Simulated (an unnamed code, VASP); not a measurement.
One calculation of Mn, two programs

```
CELL_PARAMETERS angstrom
0.00000 1.75128 1.75128
1.75128 0.00000 1.75128
1.75128 1.75128 0.00000
ATOMIC_POSITIONS crystal
Mn 0.00000 0.00000 0.00000
```

Alike in both runs: functional PBE; k mesh 20 × 20 × 20; occupations gaussian, width 0.1 eV; no spin polarisation.

The unnamed code relaxed the structure, and its values are those at the end. VASP's run is a single point on that final structure, the one shown.

|  | VASP | unnamed code |
| --- | --- | --- |
| version | VASP 6.6.1 | unnamed code |
| potentials or method | VASP PAW PBE potentials, release 64 (Mn_pv) | scalar-relativistic, plane waves, PAW |
| plane-wave cutoff (eV) | 520 | 420 |
| valence electrons in the cell | 13 | 15 |

The unnamed code gave:

```
gap on the k mesh at the Fermi level (eV) : none
pressure (GPa)                            : 0.0
```

Problem. Estimate VASP's values.

Solution. gap on the k mesh at the Fermi level (eV): none; pressure (GPa): -0.1.

A gap of «none» marks a metal or a gap that the smearing closes. The two sets of potentials don't hold the same shells in valence.

Caveats: the run has no spin polarisation. Spin polarisation is off, so any magnetic state and its effect on volume and gap are missing.

Run times:

|  | unnamed code | VASP |
| --- | --- | --- |
| wall time | 39 s | not given |
| run on | 1 thread | 1 core |
| processor | not recorded | Intel Xeon Platinum 8259CL (Skylake/Cascade Lake) |
| launch command | `dft run input.yaml --threads 1 --pin off --max-ram 1331MiB --backend cpu --events-out ev --progress --plain --runs-dir out` | `mpirun -np 1 vasp_std > vasp.out` |

Each time is that of a single run on a shared host, so it is rough. The unnamed code's time covers its whole relaxation, of 4 steps. The unnamed code was a development build.
